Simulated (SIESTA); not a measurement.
Crystal: Fe.

```
Fe
1.0
    -1.44300    1.44300    1.44300
     1.44300   -1.44300    1.44300
     1.44300    1.44300   -1.44300
Fe
1
Direct
  0.00000 0.00000 0.00000
```

Base run:

| Quantity | Value |
| --- | --- |
| Program | SIESTA 5.4.2 |
| Functional | PBEsol |
| Potentials or basis | PseudoDojo 0.4 standard (PBEsol files) |
| Basis | DZP (energy shift 0.003 Ry; two zetas on semicore shells) |
| Grid cutoff | 800 Ry |
| Energy shift | 0.003 Ry |
| k mesh | 13 × 13 × 13 |
| Occupations | fermi-dirac, width 0.05 eV |
| Spin | collinear spin, zero start |
| Starting moments | [0.0] μB |

Its results: band gap on the k mesh none (metal or under the smearing width); pressure -36.6 GPa; net moment 0.00 μB per cell.

Task: The run is repeated on the same cell with these changes: spin from collinear spin, zero start to collinear spin, ferromagnetic start; moments at the start from [0.0] to [3.0]. What comes out?

Result: Band gap on the k mesh none (metal or under the smearing width); pressure -17.2 GPa; net moment 2.36 μB per cell; site moments Fe +2.36 μB.

Caveats: short orbitals over semicore shells can move pressures by several GPa; the basis of atomic orbitals isn't converged, which shifts pressures, moduli and gaps; the pressure on the cell as given is tens of GPa (some runs).

Timing: one of the runs behind this, the PBEsol single point, took 2 min of wall time on one thread of Intel Xeon at 2.5 GHz (Skylake/Cascade Lake). The command was `siesta < Fe.fdf > Fe.out 2>&1`. The host was shared, so the time is rough.
